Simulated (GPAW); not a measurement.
NaCl:

```
Cl Na
1.0
     0.00000    2.79406    2.79406
     2.79406    0.00000    2.79406
     2.79406    2.79406    0.00000
Cl Na
1 1
Direct
  0.50000 0.50000 0.50000
  0.00000 0.00000 0.00000
```

The cell is a database's computed one.

- Program: GPAW 26.7.0
- Task: relaxation of cell and atoms
- Functional: PBEsol
- Dispersion: D3(BJ)
- Potentials or basis: PAW data sets generated in the run's folder for this functional
- Cutoff: 800 eV
- Basis: pw
- k mesh: 8 × 8 × 8
- Occupations: fermi-dirac, width 0.05 eV
- Spin: no spin polarisation

At the start: pressure -1.2 GPa; volume 21.81 Å³/atom.

**Question.** How do energy, volume and symmetry change on relaxing?

**Answer.** Over 3 steps the energy falls by 3.8 meV/atom and the volume is 20.78 Å³/atom (-4.8 %); space group Fm-3m (No. 225, to 0.05 Å).

The path:
| step | energy change (eV) | largest force (eV/Å) | pressure (GPa) | volume (Å³) |
| --- | --- | --- | --- | --- |
| 1 | 0.0000 | 0.0000 | -1.25 | 43.63 |
| 2 | -0.0012 | 0.0000 | -1.16 | 43.47 |
| 3 | -0.0076 | 0.0000 | 0.09 | 41.55 |

Final structure:
```
Cl Na
1.0
     0.00000    2.74909    2.74909
     2.74909    0.00000    2.74909
     2.74909    2.74909    0.00000
Cl Na
1 1
Direct
  0.50000 0.50000 0.50000
  0.00000 0.00000 0.00000
```

Caveat: the real-space grid changes only in steps as the cell moves.

The PBEsol+D3(BJ) cell relaxation behind this (2 atoms in its input) took 44 s on one thread of Arm Neoverse V2. The host was shared with other jobs, which can slow a run.
